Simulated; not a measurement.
MgSe, one cell by several methods

```
Mg Se
1.0
     4.22147    0.00000    0.00000
    -2.11073    3.65590    0.00000
     0.00000    0.00000    6.81672
Mg Se
2 2
Cartesian
  2.1107 1.2186 3.3969
  0.0000 2.4373 6.8052
  2.1107 1.2186 5.9761
  0.0000 2.4373 2.5678
```

Atom numbers follow the list: Mg1, Mg2, Se3, Se4.

The conventional cell has a = 4.221 Å, b = 4.221 Å, c = 6.817 Å, α = 90.00°, β = 90.00°, γ = 120.00°. Mg (atom 1) is surrounded by 4 Se at 2.57 to 2.58 Å. Se (atom 3) is surrounded by 4 Mg at 2.57 to 2.58 Å.

The cell is the one relaxed in the Materials Project (mp-1018040), not relaxed further here; entries there can be hypothetical.

Methods: DFT, PBEsol, PAW with the program's default frozen-core files, scalar-relativistic; DFT, PBEsol, all-electron PAW with datasets made for the crystal, scalar-relativistic; DFT, PBEsol, all-electron LAPW, scalar-relativistic.

For PAW: a Γ-centred 7×7×4 k mesh, Fermi–Dirac smearing of 0.01 eV, cutoff 420 eV, no spin polarisation; the PAW files were made with PBE, and the program remakes their frozen cores for this functional. The crystal-made all-electron datasets (AE datasets) take a cutoff of 160 eV at this cell. LAPW targets a basis error of 0.5 meV/atom. The runs share mesh, smearing and spin set-up. Plane-wave (PAW) pressures include the program's estimate of the Pulay term.

Stress and pressure are positive in compression.

Levels count from the top of the valence band.

```csv
quantity,PAW,AE datasets,LAPW
pressure (GPa),-0.25,-0.27,-0.26
stress xx (GPa),-0.23,-0.24,-0.24
stress zz (GPa),-0.30,-0.32,-0.31
"force on Mg1, z (eV/Å)",-0.012,-0.012,-0.012
"force on Se3, z (eV/Å)",0.012,0.012,0.012
band gap (eV),2.517,2.518,2.518
highest filled level at Γ (eV),0.000,0.000,0.000
lowest empty level at Γ (eV),2.517,2.518,2.518
highest filled level at L (eV),-0.850,-0.850,-0.850
lowest empty level at L (eV),3.938,3.937,3.937
highest filled level at A (eV),-0.290,-0.290,-0.290
lowest empty level at A (eV),4.069,4.070,4.070
field gradient Vzz at Mg1 (10²¹ V/m²),0.07,0.08,–
field gradient Vzz at Se3 (10²¹ V/m²),-0.08,-0.08,–
```

PAW's pressure differs from the LAPW value by about 0.01 GPa or less.

Time and hardware: 3 timed runs behind this (inputs of 4 atoms) needed 30 to 80 s of wall time each, on one thread of Arm Neoverse V1. Launch command: `dft run input.yaml --threads 1 --pin off --max-ram 6144MiB --backend cpu --events-out ev --progress --plain --runs-dir out`. The hosts were shared with other jobs. The program was a development build.
